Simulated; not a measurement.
# Si2Mo (I4/mmm): a series of runs

One crystal, Si2Mo, is run at these levels: r2SCAN0, BLYP, LDA+U; tasks: single point.

All numbers are computed with an electronic-structure code; they aren't measurements. Logs are shortened: lines on timing, memory, paths and dates and some standing lists are left out, and cuts for length are marked.

### 1 The crystal as given

The structure is tetragonal, space group I4/mmm (No. 139). The conventional cell has a = 3.200 Å, b = 3.200 Å, c = 7.861 Å, α = 90.00°, β = 90.00°, γ = 90.00°. Mo (site symmetry 4/mmm) is surrounded by 10 Si at 2.62 Å. Around Si (site symmetry 4mm) lie 5 Si at 2.61 to 2.63 Å and 5 Mo at 2.62 Å.

### 2 Single point, r2SCAN0

File input.yaml:

```yaml
crystal:
  lattice: { a: 3.2, b: 3.2, c: 7.861, alpha: 90.0, beta: 90.0, gamma: 90.0 }
  space_group: 139
  reduce_to_primitive: true
  atoms:
    - { symbol: Mo, wyckoff: "2a", position: [0.0, 0.0, 0.0] }
    - { symbol: Si, wyckoff: "4e", position: [0.5, 0.5, 0.167] }
hamiltonian:
  xc: r2scan0
  pseudopotentials: { kind: paw }
kpoints:
  mp_grid: { grid: [6, 6, 6] }
scf:
  occupations: { method: fermi_dirac, width: 0.1 }
output:
  forces: true
  stress: true
  eigenvalues: true
```

Potentials or basis: built-in PAW.

Launch:

```
$ dft run input.yaml --threads 2 --pin off --max-ram 5120MiB --backend cpu --events-out ev --progress --plain --runs-dir out
```

The log of the run:

```text
Warning: output.stress: scf.convergence.dr2_threshold = 1e-7 eV (the SCF's general default) is looser than the 3e-10 eV advised for a printed stress (1e-10 eV for each atom of the cell: 3). What an SCF threshold leaves in a stress goes as its square root, and in the free energy as the threshold itself, and one threshold admits the most on a small cell: of the crystals measured, under no hybrid functional and no lock of the moments, on runs that ended without the residual-converged pass, on stresses that held no estimate of that error, the worst erred by over 100 MPa in a component at 1e-7 eV an atom and by under 5 at 1e-10. Set scf.convergence.dr2_threshold to 3e-10 eV or tighter. The threshold is an SCF's pass mark: one that does not reach it within its budget of iterations ends unconverged, or closes short of it on a stop that the run arms, and scf.convergence.dr2_threshold's page says what that costs each kind of run
Warning: output.stress: scf.exx.energy_threshold = 1e-6 eV is looser than the 3e-8 eV advised for a stress under a hybrid functional (1e-8 eV for each atom of the cell: 3). Every SCF of the exchange loop can meet its threshold on dr2 while the loop round them stops early: no threshold on dr2 bounds what that leaves in the stress. Set scf.exx.energy_threshold to 3e-8 eV or tighter. The threshold is the loop's pass mark: a loop that does not reach it within its budget of cycles ends unconverged, and scf.exx.energy_threshold's page has the law
Warning: RAYON_NUM_THREADS=2 ignored (pool sized by the plan → 2); use --threads N
crystal.space_group: 139 is read as I4/mmm: the typed cell holds Mo2Si4 (Mo 2a, Si 4e). Least distances (Å): Mo–Mo 3.200, Mo–Si 2.616, Si–Si 2.612
crystal.space_group generates its sites in this order, which a site index counts, at these fractional coordinates of the primitive cell where crystal.reduce_to_primitive is true, and else of the cell that is read (crystal.supercell repeats the list replica by replica, and crystal.defects acts on that): 0: Mo [0.000000, 0.000000, 0.000000]; 1: Si [0.667000, 0.667000, 0.000000]; 2: Si [0.333000, 0.333000, 0.000000];
basis.fft_grid_basis auto: the FFT boxes are laid along the combinations [[1, 0, 1], [0, 1, 1], [0, 0, 1]] of the cell's own vectors, 3.200, 3.200 and 4.535 Å long. The dense box has 24×24×36 points. Along the cell's own vectors, as sized, it would have 36×36×36, 2.25 times as many. Of the 16 symmetry operations that the crystal satisfies within crystal.symmetry.tolerance (time reversal apart; of a slab, those that keep its plane) the dense box along the cell's own vectors carries 16, and the one as laid loses 12 of those. basis.fft_grid_basis: typed keeps the cell's own vectors: state it where this run's energies or levels are differenced outside the engine with another run's, or held beside a run that keeps those vectors.
Engine: dft, aarch64-unknown-linux-gnu
Pseudopotentials: kind: paw
Pseudopotential: Mo, paw, valence charge 14, recommended cutoff 500 eV (meta_gga), Mo.paw
Pseudopotential: Si, paw, valence charge 4, recommended cutoff 500 eV (meta_gga), Si.paw
Functional definition: r2SCAN0
  parameter a = 0.25
  parameter k0 = 0.174
  parameter k1 = 0.065
  parameter a1 = 4.9479
  exchange = (1 - a)*r2scan_x(k0 = k0, k1 = k1, a1 = a1) + a*exact_x
  correlation = r2scan_c
Crystal: 3 atoms, lattice volume = 40.248 Å³
Basis set: ecut = 500 eV, 1039 PW (Γ), FFT grids on a1+a3, a2+a3, a3, exchange–correlation on 96×96×144 points (64 copies of the dense FFT grid, shifted against one another)
Bands: 15, of which v1, the nominal top of the filled ones, is band 11 counted from 1 (10 counted from 0)
Symmetry: 16 space group operations
Space group: I4/mmm (ITA 139), of the structure as read, at distance tolerance 3.4e-5 Å
k-points: 30 of 216
Non-local potential: Mo, projectors of the file, l = 0: 3, l = 1: 2, l = 2: 2, l = 3: 1
Non-local potential: Si, projectors of the file, l = 0: 2, l = 1: 2, l = 2: 2
PAW form: soft (Blöchl's): semilocal exchange-correlation on the pseudo side does not see the compensation charge
PAW frozen core: Mo, regenerated for the run's functional, and the local potential with it (the file was generated under x = pbe(κ = 0.804, μ = 0.2195149727645171), c = pbe(β = 0.06672455060314922))
PAW frozen core: Si, regenerated for the run's functional, and the local potential with it (the file was generated under x = pbe(κ = 0.804, μ = 0.2195149727645171), c = pbe(β = 0.06672455060314922))
PAW one-centre angular grid: Mo, 590 points (default); XC on 160 Gauss nodes
PAW one-centre angular grid: Si, 302 points (default); XC on 160 Gauss nodes
Initial density: superposition of atomic densities (neutral atoms: chi_scale 0, normalization atom), corrected by the library's trained network
Initial wavefunctions: pseudopotential atomic-orbital guess
Functional: x = r2scan, c = r2scan; τ floored in thin density (d = 2e-4 eV/Å³), warm-up for x = 0.75 r2scan + 0.25 exact, c = r2scan; τ floored in thin density (d = 2e-4 eV/Å³)
SCF iter   1: F=—  HF=-6247.112662 eV  |F-HF|=—  |Δ(HF+E_count)|=         —  Δρ=8.38e-3  dr2=2.22e-2  dr2_τ=3.42e-2  ethr=1.77e-3  ⟨swp⟩=6.7  Hψ=1994  notcnv=0
preconditioner: auto → none  [insulator: Δε(μ)=0.341 eV  Ē_g=8.238 eV  σ=0.100 eV  W_gap=0.68  n_scr=10 (ndim 8)  ℏωp=21.9 eV  f_vac=0.000  D(μ)=0.17/eV (n_scr^D=0)]
SCF iter   2: F=—  HF=-6247.147863 eV  |F-HF|=—  |Δ(HF+E_count)|=   3.52e-2  Δρ=4.50e-3  dr2=9.70e-3  dr2_τ=8.85e-4  ethr=1.01e-4  ⟨swp⟩=3.5  Hψ=1206  notcnv=0  defer=3
SCF iter   3: F=—  HF=-6247.148376 eV  |F-HF|=—  |Δ(HF+E_count)|=   5.14e-4  Δρ=3.57e-3  dr2=8.42e-3  dr2_τ=7.55e-4  ethr=4.41e-5  ⟨swp⟩=3.2  Hψ=1010  notcnv=0  defer=1
iter 4 solved again at ethr=2.82e-7 eV; its pass at ethr=3.83e-5 eV (dr2=6.20e-5 eV) is discarded
SCF iter   4: F=—  HF=-6247.147082 eV  |F-HF|=—  |Δ(HF+E_count)|=   1.29e-3  Δρ=6.19e-4  dr2=6.19e-5  dr2_τ=9.59e-6  ethr=2.82e-7  ⟨swp⟩=4.3  Hψ=2036  notcnv=0
SCF iter   5: F=—  HF=-6247.147121 eV  |F-HF|=—  |Δ(HF+E_count)|=   3.95e-5  Δρ=2.12e-4  dr2=6.89e-6  dr2_τ=5.64e-7  ethr=2.81e-7  ⟨swp⟩=3.0  Hψ=882  notcnv=0
SCF iter   6: F=—  HF=-6247.147138 eV  |F-HF|=—  |Δ(HF+E_count)|=   1.70e-5  Δρ=3.59e-5  dr2=4.41e-7  dr2_τ=1.82e-8  ethr=3.13e-8  ⟨swp⟩=3.2  Hψ=1004  notcnv=0
SCF iter   7: F=—  HF=-6247.147139 eV  |F-HF|=—  |Δ(HF+E_count)|=   9.83e-7  Δρ=1.28e-5  dr2=9.20e-8  dr2_τ=9.44e-9  ethr=2.00e-9  ⟨swp⟩=3.9  Hψ=1057  notcnv=0
SCF iter   8: F=—  HF=-6247.147139 eV  |F-HF|=—  |Δ(HF+E_count)|=   6.35e-9  Δρ=4.85e-6  dr2=1.59e-8  dr2_τ=8.35e-10  ethr=4.18e-10  ⟨swp⟩=3.0  Hψ=894  notcnv=0
SCF iter   9: F=-6247.147139 eV  HF=-6247.147139 eV  |F-HF|=8.09e-11  |Δ(HF+E_count)|=   1.72e-9  Δρ=8.33e-7  dr2=2.21e-10  dr2_τ=1.78e-11  ethr=7.24e-11  ⟨swp⟩=3.1  Hψ=913  notcnv=0
SCF 1 converged in 9 iterations: F = -6247.147139 eV  dr2 = 2.21e-10
Initial density: handed on by an earlier stage of this run
Initial wavefunctions: those handed on with the density
Functional: x = 0.75 r2scan + 0.25 exact, c = r2scan; τ floored in thin density (d = 2e-4 eV/Å³)
Frozen-core exchange: fock
iter 1 solved again at ethr=4.98e-5 eV; its pass at ethr=1.00e-1 eV (dr2=1.10e-2 eV) is discarded
SCF iter   1: F=—  HF=-6245.866041 eV  |F-HF|=—  |Δ(HF+E_count)|=         —  Δρ=6.02e-3  dr2=1.44e-2  dr2_τ=1.17e-3  ethr=4.98e-5  ⟨swp⟩=4.3  Hψ=2233  notcnv=0
preconditioner: auto → none  [insulator: Δε(μ)=0.591 eV  Ē_g=10.027 eV  σ=0.100 eV  W_gap=0.89  n_scr=10 (ndim 8)  ℏωp=21.9 eV  f_vac=0.000  D(μ)=0.06/eV (n_scr^D=0)]
SCF iter   2: F=—  HF=-6245.869348 eV  |F-HF|=—  |Δ(HF+E_count)|=   3.31e-3  Δρ=2.98e-3  dr2=4.08e-3  dr2_τ=5.60e-4  ethr=4.98e-5  ⟨swp⟩=3.0  Hψ=1006  notcnv=0
SCF iter   3: F=—  HF=-6245.868895 eV  |F-HF|=—  |Δ(HF+E_count)|=   4.53e-4  Δρ=1.49e-3  dr2=5.10e-4  dr2_τ=4.37e-5  ethr=1.74e-5  ⟨swp⟩=3.0  Hψ=847  notcnv=0
SCF iter   4: F=—  HF=-6245.868824 eV  |F-HF|=—  |Δ(HF+E_count)|=   7.11e-5  Δρ=4.50e-4  dr2=8.51e-5  dr2_τ=2.81e-6  ethr=2.18e-6  ⟨swp⟩=3.1  Hψ=966  notcnv=0
SCF iter   5: F=—  HF=-6245.868813 eV  |F-HF|=—  |Δ(HF+E_count)|=   1.08e-5  Δρ=2.02e-4  dr2=2.93e-5  dr2_τ=1.89e-6  ethr=3.67e-7  ⟨swp⟩=3.0  Hψ=984  notcnv=0
SCF iter   6: F=-6245.868804 eV  HF=-6245.868805 eV  |F-HF|=5.72e-8  |Δ(HF+E_count)|=   8.82e-6  Δρ=3.59e-5  dr2=2.64e-7  dr2_τ=1.50e-7  ethr=1.28e-7  ⟨swp⟩=3.0  Hψ=984  notcnv=0
SCF 2 stopped early in 6 iterations: F = -6245.868804 eV  dr2 = 2.64e-7
  Residual-converged pass: ⟨swp⟩=4.0  Hψ=1361  notcnv=0  max |occ|·‖R‖ = 6.6e-6 eV (tolerance 6.7e-6 eV)  dr2=2.79e-7  dr2_τ=1.75e-7  dr2_onsite=1.45e-8  max |Δocc| = 1.6e-9
hybrid outer 1: dexx = +9.796e-3 eV, tail = 1.09e-5 eV
Frozen-core exchange: fock
SCF iter   1: F=—  HF=-6245.868765 eV  |F-HF|=—  |Δ(HF+E_count)|=         —  Δρ=5.67e-5  dr2=4.04e-7  dr2_τ=7.08e-7  ethr=2.48e-7  ⟨swp⟩=5.0  Hψ=1272  notcnv=0
preconditioner: auto → none  [insulator: Δε(μ)=0.525 eV  Ē_g=10.021 eV  σ=0.100 eV  W_gap=0.86  n_scr=10 (ndim 8)  ℏωp=21.9 eV  f_vac=0.000  D(μ)=0.05/eV (n_scr^D=0)]
SCF iter   2: F=—  HF=-6245.868765 eV  |F-HF|=—  |Δ(HF+E_count)|=   1.63e-8  Δρ=2.54e-5  dr2=7.66e-8  dr2_τ=1.49e-8  ethr=1.80e-9  ⟨swp⟩=3.5  Hψ=922  notcnv=0  defer=2
SCF iter   3: F=—  HF=-6245.868765 eV  |F-HF|=—  |Δ(HF+E_count)|=   1.23e-8  Δρ=8.32e-6  dr2=4.58e-8  dr2_τ=7.92e-9  ethr=3.44e-10  ⟨swp⟩=3.6  Hψ=1161  notcnv=0  defer=2
SCF iter   4: F=—  HF=-6245.868765 eV  |F-HF|=—  |Δ(HF+E_count)|=   1.58e-8  Δρ=2.66e-6  dr2=1.29e-9  dr2_τ=4.34e-10  ethr=2.01e-10  ⟨swp⟩=3.2  Hψ=906  notcnv=0  defer=2
SCF iter   5: F=—  HF=-6245.868765 eV  |F-HF|=—  |Δ(HF+E_count)|=  8.82e-11  Δρ=1.49e-6  dr2=1.05e-9  dr2_τ=2.35e-10  ethr=5.75e-12  ⟨swp⟩=3.8  Hψ=1297  notcnv=0  defer=3
SCF iter   6: F=-6245.868765 eV  HF=-6245.868765 eV  |F-HF|=6.73e-11  |Δ(HF+E_count)|=  2.14e-10  Δρ=4.84e-7  dr2=9.08e-11  dr2_τ=2.36e-12  ethr=4.67e-12  ⟨swp⟩=3.0  Hψ=841  notcnv=0  defer=7
SCF 3 converged in 6 iterations: F = -6245.868765 eV  dr2 = 9.08e-11
  Residual-converged pass: ⟨swp⟩=3.2  Hψ=1113  notcnv=0  max |occ|·‖R‖ = 2.6e-7 eV (tolerance 2.7e-7 eV)  dr2=7.95e-11  dr2_τ=2.42e-12  dr2_onsite=3.66e-12  max |Δocc| = 6.4e-13
hybrid outer 2: dexx = +2.039e-7 eV, tail = 6.90e-9 eV, Δε = 6.22e-4 eV (about 1.55e-5 eV left of the loop's levels), ΔF = 8.94e-4 eV/Å (tail 3.09e-4)
hybrid SCF converged: 2 outer / 12 inner (+9 warm-up), last move |dexx| = 2.04e-7 eV, tail = 6.90e-9 eV
Stability not checked: this state was not tested for a lower state beside it, because the functional holds exact exchange (a hybrid, or Hartree-Fock), whose exchange loop this test does not read (fock_operator; see scf.lower_state_search)
Free energy (F): -6245.868765 eV
Frozen-core exchange: fock
Harris-Foulkes:  -6245.868765 eV  (|F-HF|=6.73e-11)
Internal energy: -6245.866494 eV  (E = F + TS)
E sigma→0 (E₀):  -6245.867630 eV
Entropy (-TS):   -0.002271 eV (-0.757 meV/atom)
Fermi energy:    16.163310 eV
--- Per-component energies (eV) ---
  E_band       = -100.645798
  E_kinetic    = 529.442158
  E_local      = -1139.424837  (includes V_loc(G=0)·N_el)
  E_nonlocal   = 187.758989
  E_hartree    = 424.746933
  E_xc         = -222.463143
  E_vxc        = -277.090351  (∫ρ·V_xc dr)
  E_exx        = -62.813074  (= α·E_x^exact, valence–valence)
  E_paw        = -4254.807028  (= ΣΔE_a)
  E_vpaw       = -139.485151  (= ΣTr[D̂ρ^β])
  E_aug_tail   = 0.000022  (compensation charges beyond the density's cutoff)
  E_vtau       = 14.285886  (kinetic-family band-sum trace: ∫τ·v_τ [+ j·A + Jᵃ·Aᵃ] dr)
  E_ewald      = -1707.522119
  E_core_change = -0.784395  (= ΣΔE_core)
  E_smearing   = -0.002271  (= −TS)
  E_closure    = -0.000001  (closes the sum)
  Σ components = -6245.868765   (vs F -6245.868765, Δ=0.00e0)
--- Forces (eV/Å), atoms counted from 1 ---
  atom   1  Mo     0.00000000     0.00000000     0.00000000
  atom   2  Si    -0.00000000    -0.00000000    -0.52791381
  atom   3  Si     0.00000000     0.00000000     0.52791381
  max |Σ_I F_I| component: 2.22e-16 eV/Å
--- Stress (GPa, compression-positive) ---
       -5.258474       0.000000      -0.000000
        0.000000      -5.258474      -0.000000
       -0.000000      -0.000000      -8.691955
  P = ⅓ Tr σ = -6.4030 GPa (-64.030 kbar)
--- Band table (eV; the first three rows and the last of 30) ---
  k-point 0: bands = ["-50.5863", "-22.8774", "-22.7214", "-22.7214", "-0.1393", "8.0796", "11.5345", "12.1467", "12.2377", "12.2377", "16.4355", "19.8285", "19.9325", "20.4514", "20.4514"]
  k-point 1: bands = ["-50.5746", "-22.8626", "-22.7974", "-22.7911", "0.8236", "8.8356", "9.9065", "10.4048", "12.3835", "13.3473", "13.6630", "19.0872", "20.4542", "20.6342", "20.8828"]
  k-point 2: bands = ["-50.5517", "-22.9374", "-22.9298", "-22.8318", "3.2894", "8.2749", "8.4734", "9.2981", "12.2677", "12.6310", "13.2101", "19.2645", "20.2561", "20.3954", "20.4819"]
  k-point 29: bands = ["-50.5860", "-22.9040", "-22.7226", "-22.7226", "1.9927", "3.8050", "11.5749", "12.9730", "14.7853", "14.7853", "15.0800", "15.0800", "16.7103", "21.6919", "22.6769"]
```

It took 46 s on 2 threads of Arm Neoverse V1, shared host; peak memory 1.8 GiB.

Results:

- Free energy: -6245.8688 eV
- Pressure: -6.4 GPa
- Largest force: 0.528 eV/Å
- Band gap on the k mesh: none (metal or under the smearing width)

Forces in eV/Å, atoms in the order of the input:
```
Mo   0.000  0.000  0.000
Si   0.000  0.000 -0.528
Si   0.000  0.000  0.528
```

Stress tensor (GPa, compression positive):
```
-5.26  0.00  0.00
 0.00 -5.26  0.00
 0.00  0.00 -8.69
```

Levels at points of the mesh, in eV from the Fermi level:
```tsv
k point	band 8	band 9	band 10	band 11	band 12	band 13	band 14	band 15
(0.00, 0.00, 0.00)	-4.02	-3.93	-3.93	0.27	3.67	3.77	4.29	4.29
(0.00, 0.00, -0.50)	-6.67	-5.98	-4.43	-2.24	3.49	3.71	3.75	4.03
(0.00, -0.50, 0.00)	-5.99	-3.77	-3.68	-1.37	3.37	3.66	5.00	5.12
(-0.50, -0.50, -0.50)	-3.19	-1.38	-1.38	-1.08	-1.08	0.55	5.53	6.51
```

Caveat: the k mesh is coarse (spacing up to 0.46 Å⁻¹), so the values aren't converged, least of all with exact exchange; the PAW data sets come from PBE, with cores solved anew for the run's functional, which leaves a small shift of forces and pressure; the thresholds are loose for stress.

(Part 1 of 2 ends here.)
